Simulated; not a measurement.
The elements of this relaxed crystal are hidden behind letters.

```
lattice vectors (Å)
   2.9180    0.0000    0.0000
   0.0000    2.9180    0.0000
   0.0000    0.0000    2.9180
fractional positions
X 0.0000 0.0000 0.0000
Z 0.5000 0.5000 0.5000
```

Theory: DFT PBE, scalar-relativistic, plane waves, PAW. Plane waves to 420 eV, an 18×18×18 mesh through Γ for the 2-atom cell and 0.10 eV Gaussian smearing; no spin polarisation.

- Space group: Pm-3m (No. 221)
- Conventional cell: a = 2.918 Å
- Volume per atom: 12.42 Å³
- Density: 8.58 g/cm³
- Energy over the elements: −0.35 eV/atom
- Gap on the 18×18×18 mesh of the 2-atom cell: 0 eV (a metal)

Energies are uncorrected and count from the elements' standard states at the same level.

**Question.** X is a p-block element of period 4 and Z is a d-block element of period 4. Which elements are they?

**Answer.** X = Ga, Z = Ni, so the formula is GaNi, here in the caesium chloride type. Density times volume gives a mean mass of 8.58 × 12.42/1.6605 = 64.2 u per atom, and this set has 64.2 u. Ga is surrounded by 8 Ni at 2.53 Å and 6 Ga at 2.92 Å; Ni is surrounded by 8 Ga at 2.53 Å and 6 Ni at 2.92 Å. Other sets within the hints have nearly the same mass, so mass alone doesn't settle it; this one was computed.

Trial moments died out on the coarse mesh, so the last step has no spin; another magnetic start might hold. Symmetry constrained the relaxation, so the result can be a saddle point.

Wall-clock times with 2 atoms in the input, where recorded: PBE single point, 1.5 s; PBE cell relaxation (2 runs), 4.1 to 12 s each. They ran on one thread of Intel Xeon 6975P-C (Granite Rapids). Launch command: `dft run input.yaml --threads 1 --pin off --max-ram 2560MiB --backend cpu --events-out ev --progress --plain --runs-dir out`. Each time covers all that its run computed. The hosts were shared, so the times are rough. The program was a development build.
